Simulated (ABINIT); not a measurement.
Crystal: Cu3Pt.

```
Pt Cu
1.0
     3.71000    0.00000    0.00000
     0.00000    3.71000    0.00000
     0.00000    0.00000    3.71000
Pt Cu
1 3
Direct
  0.00000 0.00000 0.00000
  0.50000 0.50000 0.00000
  0.50000 0.00000 0.50000
  0.00000 0.50000 0.50000
```

```yaml
Program: ABINIT 10.8.3 (patched build)
Task: single point
Functional: PBE
Potentials_or_basis: JTH PAW PBE v2.0
Cutoff: 707 eV
k_mesh: 7 × 7 × 7
Occupations: fermi-dirac, width 0.05 eV
Spin: no spin polarisation
```

On this cell: pressure 2.7 GPa; largest force zero by symmetry; band gap on the k mesh none (metal or under the smearing width).

The same run follows on a disturbed copy (atoms moved at random, drawn with an rms of 0.05 Å):

```
CELL_PARAMETERS angstrom
3.71000 0.00000 0.00000
0.00000 3.71000 0.00000
0.00000 0.00000 3.71000
ATOMIC_POSITIONS crystal
Pt 0.00871 0.99377 0.99237
Cu 0.50309 0.50431 0.00551
Cu 0.48735 0.00597 0.50376
Cu 0.01087 0.50493 0.52404
```

Problem. What changes?

Solution. The energy (extrapolated to zero smearing) moves by +22.4 meV/atom; pressure 3.9 GPa; largest force 1.206 eV/Å; band gap on the k mesh none (metal or under the smearing width).

Forces in eV/Å, atoms in the order of the input:
```
Pt  -0.591  0.480  0.935
Cu   0.224 -0.206  0.170
Cu   0.666 -0.019 -0.263
Cu  -0.299 -0.256 -0.842
```

Stress tensor (GPa, compression positive):
```
 3.55 -0.07 -0.35
-0.07  4.17  0.53
-0.35  0.53  3.95
```

Of two timed runs behind this (PBE single point; inputs of 4 atoms), the shorter took 3.1 min of wall time and the longer 35 min, on one thread of Intel Xeon Platinum 8259CL (Skylake/Cascade Lake). Launch command: `abinit run.abi > log 2>&1`. The hosts were shared, so the times are rough.
